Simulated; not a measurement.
AgRhO₂ (R-3m) from a database structure was relaxed with 5 functionals, cell and atoms free, the symmetry of the start kept (meshes: PBE 8×8×8, r2SCAN 8×8×8, PBEsol 8×8×8, LDA 8×8×8, HSE06 6×6×6). Spin-unpolarised throughout; all numbers are computed.

The LDA result:
```
Ag Rh O
1.0
     1.51211    0.87302    6.11340
    -1.51211    0.87302    6.11340
     0.00000   -1.74603    6.11340
Ag Rh O
1 1 2
Direct
  0.00000 0.00000 0.00000
  0.50000 0.50000 0.50000
  0.88751 0.88751 0.88751
  0.11249 0.11249 0.11249
```

It is trigonal, R-3m (No. 166); a = 3.024 Å, c = 18.340 Å in the conventional setting, 12.11 Å³ an atom. Around Ag lie 2 O at 2.06 Å; around Rh lie 6 O at 2.01 Å; around O lie 3 Rh at 2.01 Å and 1 Ag at 2.06 Å.

**Question.** How does the cell change with PBE?

**Answer.** a = 3.106 Å, c = 18.852 Å; the volume differs by +8.4 % from LDA's. Ag is surrounded by 2 O at 2.14 Å; Rh is surrounded by 6 O at 2.06 Å; O is surrounded by 3 Rh at 2.06 Å and 1 Ag at 2.14 Å.

**Question.** What lattice does r2SCAN give?

**Answer.** a = 3.074 Å, c = 18.686 Å; the volume differs by +5.3 % from LDA's. Ag has 2 O at 2.10 Å; Rh has 6 O at 2.04 Å; O has 3 Rh at 2.04 Å and 1 Ag at 2.10 Å.

**Question.** Held at the r2SCAN cell, what mean stress do LDA and PBE find, and does its sign point to their own minimum?

**Answer.** Yes. LDA -9.45 GPa, and its relaxed volume is -5.0 % from r2SCAN's; PBE +4.47 GPa, and its relaxed volume is +3.0 % from r2SCAN's. Compression counts positive, so a positive stress asks for a larger cell.

Wall times with 4 atoms in the input: LDA single point, 6.3 s; PBE band structure, 6.6 s; LDA relaxation, 18 s; PBEsol relaxation, 19 s; PBE relaxation, 23 s; r2SCAN relaxation, 38 s; HSE06 relaxation, 6.6 min. They ran on 2 threads of Arm Neoverse V1. Each time covers all that its run computed. The hosts were shared, so the times are rough. The program was a development build.
